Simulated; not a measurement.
## CsAu under changes of volume

One of the cells (38.600 Å³/atom); the others are scaled copies at fixed shape and fractional positions:

```
Au Cs
1.0
     4.25800    0.00000    0.00000
     0.00000    4.25800    0.00000
     0.00000    0.00000    4.25800
Au Cs
1 1
Cartesian
  0.0000 0.0000 0.0000
  2.1290 2.1290 2.1290
```

```yaml
Program: an electronic-structure code
Functional: PBE
Potentials_or_basis: built-in PAW
Cutoff: "420 eV (not typed: the program's choice for these potentials)"
k_mesh: 6 × 6 × 6
Occupations: fermi-dirac, width 0.05 eV
Spin: no spin polarisation
```

```csv
volume (Å³/atom),energy over the lowest point (meV/atom),pressure (GPa),gap on the mesh (eV)
36.284,?,?,?
37.056,21.28,1.7,0.91
37.828,14.13,1.3,0.94
38.600,8.59,1.0,0.97
39.372,4.49,0.7,1.00
40.144,1.67,0.5,1.03
40.916,0.00,0.2,1.05
```

Question: What does the run at 36.284 Å³/atom give?

Answer: Energy over the lowest point 30.22 meV/atom; pressure 2.1 GPa; gap on the mesh 0.88 eV.

Worked out: A Birch-Murnaghan fit of order 3 (a polynomial in V^(-2/3)) to the other rows has its minimum at 41.83 Å³/atom, just outside them, with B0 = V·E''(V) = 10.1 GPa and B' = 5.1. It gives 30.24 meV/atom at 36.284 Å³/atom, against the run's 30.22, and -dE/dV = 2.1 GPa, against 2.1. A straight line through the other rows of the gap, of slope 1.44 eV per unit of ln V, extrapolates to 0.88 eV, against the run's 0.88.

Energies are extrapolated to zero smearing.

Caveats: spin-orbit coupling is left out, which moves the levels of the heavy elements.

A mesh can miss the band edges.

Time and hardware: 7 timed runs behind this (PBE single point; inputs of 2 atoms) took 0.94 to 1.3 s of wall time each (median 1 s), on 2 threads of Arm Neoverse V1. Launch command: `dft run input.yaml --threads 2 --pin off --max-ram 5632MiB --backend cpu --events-out ev --progress --plain --runs-dir out`. The hosts were shared, so the times are rough. The program was a development build.
